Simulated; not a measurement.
## Which element took the place of Ge in ZrGe$_{2}$?

```
Ge Zr
1.0
     0.00000    4.05948    0.00000
     6.55270   -2.02974    0.00000
     0.00000    0.00000   -4.19060
Ge Zr
4 2
Direct
  0.00000 0.00000 0.00000
  0.17600 0.35200 0.50000
  0.82400 0.64800 0.50000
  0.50000 0.00000 0.50000
  0.35100 0.70200 0.00000
  0.64900 0.29800 0.00000
```

Method: PBE, PAW datasets, plane waves to 420 eV, 8×8×8 Γ-centred mesh, fermi-dirac occupations of width 0.024 eV. Spin: none. Single points at fixed atoms.

Every Ge was replaced by another element on the same fractional sites, and the cell was resized from 18.58 to 18.06 Å³ an atom (8×8×8 Γ-centred mesh, fermi-dirac occupations of width 0.100 eV).

The runs give:

```tsv
quantity	ZrGe$_{2}$	the new compound
pressure (GPa)	0.0	0.0
formation energy (eV/atom)	-0.390	-0.569
```

Mean Bader charges in e: the swapped site -0.63 → -0.55; Zr +1.26 → +1.11.

Problem. Which of these is the best guess for the element put in?
A. As
B. Se
C. Ga
D. B

Solution. C. The compound is ZrGa2. Its Ga site carries -0.55 e; Ga has 3 outer electrons, a Pauling electronegativity of 1.81 and a covalent radius of 1.22 Å, against 4, 2.01 and 1.20 Å for Ge. B has 3, 2.04 and 0.84 Å; Se has 6, 2.55 and 1.20 Å; As has 5, 2.18 and 1.19 Å. Charge, size and the count of electrons narrow the choice, and this is the element that was used.

Origins: ZrGe2, a known structure type with other elements put in, at an estimated volume; ZrGa2, a database entry at a slightly scaled volume. An invented cell need not be a known compound.

Caveats: atoms and cells are not relaxed; pressure is positive in compression; a dash marks a value that doesn't apply or isn't given.

Run times: of two timed runs behind this (inputs of 6 atoms), the shorter took 99 s of wall time and the longer 2.2 min, on one thread (processor not recorded). The program was a development build.
